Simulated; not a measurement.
# NaGa4: settings compared

Input:

```yaml
crystal:
  lattice:
    - [0.0, 4.238684, 0.0]
    - [4.238684, 0.0, 0.0]
    - [2.119342, 2.119342, -5.64757]
  atoms:
    - { symbol: Ga, position: [0.75, 0.25, 0.5] }
    - { symbol: Ga, position: [0.25, 0.75, 0.5] }
    - { symbol: Na, position: [0.0, 0.0, 0.0] }
    - { symbol: Ga, position: [0.3888, 0.3888, 0.2224] }
    - { symbol: Ga, position: [0.6112, 0.6112, 0.7776] }
  symmetry: { tolerance: 0.0003 }
kpoints:
  mp_grid: { grid: [5, 5, 5], shift: [0, 0, 0] }
magnetization:
  spin_polarized: false
scf:
  occupations: { method: fermi_dirac }
hamiltonian:
  pseudopotentials: { kind: paw }
  xc: pbe
basis:
  ecutwfc: 420
output:
  forces: true
  stress: true
  eigenvalues: true
relax:
  max_steps: 40
  cell: {}
```

The command:

```bash
dft run input.yaml --threads 1 --pin off --max-ram 2560MiB --backend cpu --events-out ev --progress --plain --runs-dir out
```

Origin of the cell: a database entry, scaled a little.

The smearing width isn't typed, so it takes its default of 0.1 eV.

Output of this run (shortened):

```
SCF iter   1: F=—  HF=-16619.238594 eV  Δρ=2.14e-3  dr2=2.45e-2
SCF iter   2: F=—  HF=-16619.233147 eV  Δρ=1.53e-3  dr2=1.27e-2
SCF iter   3: F=—  HF=-16619.231297 eV  Δρ=1.18e-3  dr2=2.43e-3
SCF iter   4: F=—  HF=-16619.230096 eV  Δρ=4.99e-4  dr2=3.85e-4
SCF iter   5: F=—  HF=-16619.230019 eV  Δρ=2.19e-4  dr2=1.08e-4
SCF iter   6: F=—  HF=-16619.230002 eV  Δρ=1.62e-4  dr2=3.11e-5
SCF iter   7: F=—  HF=-16619.229976 eV  Δρ=8.66e-5  dr2=6.33e-6
SCF iter   8: F=—  HF=-16619.229975 eV  Δρ=3.24e-5  dr2=8.64e-7
SCF iter   9: F=—  HF=-16619.229974 eV  Δρ=1.29e-5  dr2=1.45e-7
SCF iter  10: F=-16619.229974 eV  HF=-16619.229974 eV  Δρ=2.57e-6  dr2=8.50e-9
relax step   1: F+E_penalty+E_count = -16619.229974 eV  Δ(F+E_penalty+E_count) = +0.000e0 eV  max|allowed force component| = 1.046e-1 eV/Å  Δτ_max = 0.0000 Å  P = +0.984 GPa  Ω = 101.467 Å³ […]
relax step   2: F+E_penalty+E_count = -16619.245823 eV  Δ(F+E_penalty+E_count) = -1.585e-2 eV  max|allowed force component| = 2.369e-2 eV/Å  Δτ_max = 0.0043 Å  P = +0.262 GPa  Ω = 103.467 Å³ […]
relax step   3: F+E_penalty+E_count = -16619.246807 eV  Δ(F+E_penalty+E_count) = -9.840e-4 eV  max|allowed force component| = 5.921e-3 eV/Å  Δτ_max = 0.0014 Å  P = +0.025 GPa  Ω = 104.171 Å³ […]
relax step   4: F+E_penalty+E_count = -16619.247372 eV  Δ(F+E_penalty+E_count) = -5.648e-4 eV  max|allowed force component| = 5.836e-3 eV/Å  Δτ_max = 0.0000 Å  P = +0.022 GPa  Ω = 104.171 Å³  stress off target by 2.70e-2 GPa […]
SCF 4 converged in 9 iterations: F = -16619.247372 eV  dr2 = 4.81e-12
basis re-selected at this cell: Δ(F+E_penalty+E_count) = -5.648e-4 eV, ΔP = -0.003 GPa vs the last step (what re-selecting the basis moved, of the pressure what is left beyond the Pulay corre […]
SCF converged after 9 iterations
Free energy (F): -16619.247372 eV
Harris-Foulkes:  -16619.247372 eV  (|F-HF|=9.82e-11)
Internal energy: -16619.205015 eV  (E = F + TS)
E sigma→0 (E₀):  -16619.226193 eV
Entropy (-TS):   -0.042357 eV (-8.471 meV/atom)
Fermi energy:    7.432042 eV
--- Per-component energies (eV) ---
  E_band       = -435.840307
  E_kinetic    = 581.500187
  E_local      = -9234.948598  (includes V_loc(G=0)·N_el)
  E_nonlocal   = 1805.124610
  E_hartree    = 4181.549187
  E_xc         = -316.239499
  E_vxc        = -282.766178  (∫ρ·V_xc dr)
  E_paw        = -8208.455540  (= ΣΔE_a)
  E_vpaw       = -1667.848102  (= ΣTr[D̂ρ^β])
  E_aug_tail   = -0.000457  (compensation charges beyond the density's cutoff)
  E_ewald      = -5427.734906
  E_smearing   = -0.042357  (= −TS)
  Σ components = -16619.247372   (vs F -16619.247372, Δ=0.00e0)
--- Forces (eV/Å), atoms counted from 1 ---
  atom   1  Ga     0.000000     0.000000     0.000000
  atom   2  Ga     0.000000     0.000000    -0.000000
  atom   3  Na    -0.000000     0.000000     0.000000
  atom   4  Ga     0.000000     0.000000    -0.005836
  atom   5  Ga     0.000000     0.000000     0.005836
  max |Σ_I F_I| component: 4.16e-17 eV/Å
--- Stress (GPa, compression-positive) ---
        0.026994       0.000000       0.000000
        0.000000       0.026994       0.000000
        0.000000       0.000000       0.011329
  P = ⅓ Tr σ = 0.0218 GPa (0.218 kbar)
--- Relaxed structure (3 steps of the walk, 3 accepted, 1 SCFs on fresh bases) ---
  F+E_penalty+E_count = -16619.247372 eV   max|allowed force component| = 5.836e-3 eV/Å   (the final SCF, on the basis selected at the relaxed cell)
  cell:  # Å, volume = 104.1711 Å³
    - [0.0, 4.316587, 0.0]
    - [4.316587, 0.0, 0.0]
    - [2.158293, 2.158293, -5.590702]
  atoms:
    - { symbol: Ga, position: [0.750000, 0.250000, 0.500000] }
    - { symbol: Ga, position: [0.250000, 0.750000, 0.500000] }
    - { symbol: Na, position: [0.0, 0.0, 0.0] }
    - { symbol: Ga, position: [0.388291, 0.388291, 0.223419] }
    - { symbol: Ga, position: [0.611709, 0.611709, 0.776581] }
```

The same input was run again with these changes:

1. `kpoints.mp_grid.grid` [5, 5, 5] → [2, 2, 2]
2. `kpoints.mp_grid.grid` [5, 5, 5] → [8, 8, 8]
3. `magnetization` { spin_polarized: false } → { spin_polarized: true } (starts: small); `kpoints.mp_grid.grid` [5, 5, 5] → [6, 6, 6]; typed moments: Ga1 0.2, Ga2 0.2, Na3 0.2, Ga4 0.2, Ga5 0.2

```tsv
run	end	SCF iterations	volume (Å³/atom)	max force component (eV/Å)	moment (μB)	ΔE(σ→0) (meV/atom)
base	converged	30	20.83	0.006	–	0
1	converged	117	21.42	0.000	–	-8.29
2	converged	28	20.73	0.002	–	2.36
3	converged	38	20.80	0.002	0.00	1.80
```

Energies are compared only where functional, datasets, charge and starting cell are the same.

Run 1 relaxed to another structure than the base run, so its differences aren't those of the setting alone.

Not properties of the system: run 1 (too coarse or loose: `kpoints.mp_grid.grid` = [2, 2, 2]).

Caveats of the base run: no moments, though an odd count or open d shells may carry them; the k mesh is coarse if the cell is a metal; the relaxation held the start's symmetry, so the end may be a saddle point.

Run 3: a starting moment was lost.

The base run ran for 20 s on 1 thread of Intel(R) Xeon(R) Platinum 8259CL CPU @ 2.50GHz (Skylake/Cascade Lake), on a shared host, peak memory 0.45 GiB, from the program's own first density.
